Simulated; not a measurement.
A 12-atom cell of CaZnF4 started from a crystallographic database, relaxed with r2SCAN in a PAW code: it is tetragonal, I4_1/a (No. 88); a = 5.257 Å, c = 10.987 Å in the conventional setting, 12.65 Å³ an atom. Ca is surrounded by 8 F at 2.32–2.37 Å; Zn is surrounded by 4 F at 1.93 Å; F is surrounded by 1 Zn at 1.93 Å and 2 Ca at 2.32–2.37 Å. The primitive cell holds 12 atoms in 151.80 Å³. No spin polarisation and no zero-point or thermal motion.

Computed values: PBE gives a gap of 5.39 eV and PBE0 (25 % exact exchange) 8.51 eV; one over PBE's mean ε∞ is 0.419. HSE06 (4×4×4) gives a least gap of 7.76 eV, direct.

Question: What is the density?

Answer: The cell holds 2 Ca, 2 Zn, 8 F: M = 2×40.078 + 2×65.380 + 8×18.998 = 362.90 u in V = 151.80 Å³. ρ = 1.66054 × M/V = 1.66054 × 362.90/151.80 = 3.970 g/cm³, for the static r2SCAN lattice.

Question: Taking the gap as linear in the share of unscreened exchange, estimate the gap of the hybrid whose share is 1/ε∞.

Answer: The slope is (8.51 − 5.39)/0.25 = 12.48 eV per unit share, so E_g ≈ 5.39 + 12.48 × 0.419 = 10.62 eV. The run with that share gives 10.66 eV (4×4×4 mesh), +0.04 eV from the straight line.

Question: At what wavelength does absorption set in by HSE06, excitons left aside?

Answer: λ = 1239.84 eV nm/E: 160 nm for the least gap. That lies in the ultraviolet, so by this gap the crystal is transparent to visible light.

The meshes of the hybrids are coarse, so their gaps aren't converged to the digits shown.

Timing: 8 timed runs behind this (inputs of 12 atoms; 1 unconverged or failed) lasted 28 s to 8.6 min of wall time each (median 3.3 min), on 4 threads of Arm Neoverse N1. Of these: PBE band structure, 31 s; PBE relaxation, 91 s; r2SCAN relaxation, 2.7 min; HSE06 single point, 6.1 min; PBE0 single point, 6.2 min. This isn't a like-for-like benchmark. The hosts were shared, so the times are rough. The program was a development build.
